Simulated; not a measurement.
One structure, 3 elements: InP, InAs, InSb

Plane-wave DFT with scalar-relativistic PAW potentials, cutoff 420 eV, Γ-centred meshes chosen by cell and gap, Gaussian smearing with energies taken to zero width. Every cell was relaxed (cell and atoms) in a run of its own, within the symmetry of its start. Functional: LDA.

All members share space group F-43m and the same sites; only the element on one set of sites changes (P, As, Sb). Members needn't be the stable form of their composition. Energies over the elements, where given, are against the elements' standard states in the same functional (H₂, N₂, O₂ and halogens uncorrected, Hg as a solid). The first member:

Space group F-43m (No. 216). a = 5.828 Å, b = 5.828 Å, c = 5.828 Å, α = 90.00°, β = 90.00°, γ = 90.00°
```
atom site symmetry x y z
  In    4a      -43m  0.0000  0.0000  0.0000
   P    4c      -43m  0.2500  0.2500  0.2500
```

| compound | V (Å³/atom) | a (Å) | gap on mesh (eV) | energy over elements (eV/atom) |
| --- | --- | --- | --- | --- |
| InP | 24.74 | 5.828 | 0.57 | -0.216 |
| InSb | 33.54 | 6.450 | 0.00 | -0.089 |

Question: Predict the member with As.

Answer: V (Å³/atom) 27.36, a (Å) 6.026, gap on mesh (eV) 0.00, energy over elements (eV/atom) -0.207. Interpolating linearly in period between P and Sb would give 29.14 Å³/atom (6.5 % too large), with -0.153 eV/atom over the elements. Over the whole series the volume grows at each step down the group; a gap opens only for P (gaps under about 0.1 eV aren't resolved; a zero can be real, or an error of the semilocal functional, which closes small gaps); binding against the elements weakens. Less electronegative, larger anions gain less from charge transfer and lattice energy, in line with the weaker binding.

Spin-orbit coupling is left out, which matters for the bands of heavy elements.

Run times: 7 timed runs behind this needed 1.7 s to 1.9 min of wall time each (median 6.3 s), on 1 to 4 threads of various Intel Xeon processors (where recorded). Launch command of the longest: `dft run input.yaml --threads 1 --pin off --max-ram 3072MiB --backend cpu --events-out ev --progress --plain --runs-dir out`. Some hosts were shared, and the program was a development build.
